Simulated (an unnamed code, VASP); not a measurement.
Fe in VASP and in the unnamed code

```
Fe
1.0
    -1.78262    1.78262    1.78262
     1.78262   -1.78262    1.78262
     1.78262    1.78262   -1.78262
Fe
1
Direct
  0.00000 0.00000 0.00000
```

Alike in both runs: task relaxation of cell and atoms; functional PBEsol; k mesh 8 × 8 × 8; occupations gaussian, width 0.1 eV; collinear spin.

```csv
,VASP,unnamed code
version,VASP 6.6.1,unnamed code
potentials or method,"VASP PAW PBE potentials, release 64 (Fe)","scalar-relativistic, plane waves, PAW"
plane-wave cutoff (eV),600,420
valence electrons in the cell,8,16
```

The unnamed code gave:

```
gap on the k mesh at the Fermi level, each at its own relaxed structure (eV) : none
net moment per atom (μB)                                                     : 2.00
size of the moment on the site where the two differ most (μB)                : 2.03
relaxed volume (Å³/atom)                                                     : 10.76
relaxed cell length with the largest relative difference (Å)                 : 2.409
energy change over the relaxation (meV/atom)                                 : -2000
```

Q: Estimate VASP's values.

A: gap on the k mesh at the Fermi level, each at its own relaxed structure (eV): none; net moment per atom (μB): 2.00; size of the moment on the site where the two differ most (μB): 1.98; relaxed volume (Å³/atom): 10.75; relaxed cell length with the largest relative difference (Å): 2.408; energy change over the relaxation (meV/atom): -1983.

Site moments also hang on the region over which each program counts them. A gap of «none» marks a metal or a gap that the smearing closes. The two sets of potentials don't hold the same shells in valence.

Caveats: the volume moved by over 15 % (VASP); the PAW data sets were made with another functional, which shifts forces and pressure a little (VASP).

Run times:

- unnamed code: 11 s of wall time on 1 thread of an Intel Xeon Platinum 8488C (Sapphire Rapids), started by `dft run input.yaml --threads 1 --pin off --max-ram 2560MiB --backend cpu --events-out ev --progress --plain --runs-dir out`.

Each run was timed once on a host shared with other jobs, which can slow it. The unnamed code's time covers its whole relaxation, of 10 steps. The unnamed code was a development build.
